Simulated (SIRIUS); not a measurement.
## HfS2 under changes of volume

One of the cells (23.620 Å³/atom); the others are scaled copies at fixed shape and fractional positions:

```
Hf S
1.0
     3.66377    0.00000    0.00000
    -1.83188    3.17292    0.00000
     0.00000    0.00000    6.09567
Hf S
1 2
Direct
  0.00000 0.00000 0.00000
  0.33333 0.66667 0.23605
  0.66667 0.33333 0.76395
```

The cell is a database's computed one.

| Property | Result |
| --- | --- |
| Program | SIRIUS 7.10.0 |
| Functional | PBEsol |
| Potentials or basis | PseudoDojo 0.4.1 PBEsol standard (scalar relativistic) |
| Cutoff | 807 eV |
| Density cutoff | 3227 eV |
| k mesh | 8 × 8 × 5 |
| Occupations | fermi-dirac, width 0.05 eV |
| Spin | no spin polarisation |

```csv
volume (Å³/atom),energy over the lowest point (meV/atom),pressure (GPa),gap on the mesh (eV),largest force (eV/Å)
21.768,14.22,4.8,1.07,0.769
22.231,3.87,2.4,1.09,0.478
22.694,0.00,0.3,1.12,0.208
23.620,9.23,-3.4,1.16,0.276
24.084,?,?,?,?
24.547,37.54,-6.3,1.19,0.694
```

What does the run at 24.084 Å³/atom give?

Energy over the lowest point 21.24 meV/atom; pressure -4.9 GPa; gap on the mesh 1.18 eV; largest force 0.493 eV/Å.

Worked out: A Birch-Murnaghan fit of order 3 (a polynomial in V^(-2/3)) to the other rows has its minimum at 22.76 Å³/atom with B0 = V·E''(V) = 98 GPa and B' = 4.1 at fixed shape and positions, which overstates the stiffness. It gives 21.25 meV/atom at 24.084 Å³/atom, against the run's 21.24, and -dE/dV = -4.9 GPa, against -4.9. A straight line through the other rows of the gap, of slope 1.02 eV per unit of ln V, gives 1.18 eV, against the run's 1.18.

Energies are extrapolated to zero smearing.

Caveats: spin-orbit coupling is left out, which moves the levels of the heavy elements; an odd mesh through Γ misses points on the zone boundary, where band edges often lie; this functional lacks dispersion, which binds the layers, so the pressure and a relaxed spacing across them are unreliable.

Time and hardware: 6 timed runs behind this (PBEsol single point; inputs of 3 atoms) needed 63 to 77 s of wall time each (median 67 s), on one thread of Arm Neoverse V2. The hosts were shared with other jobs.
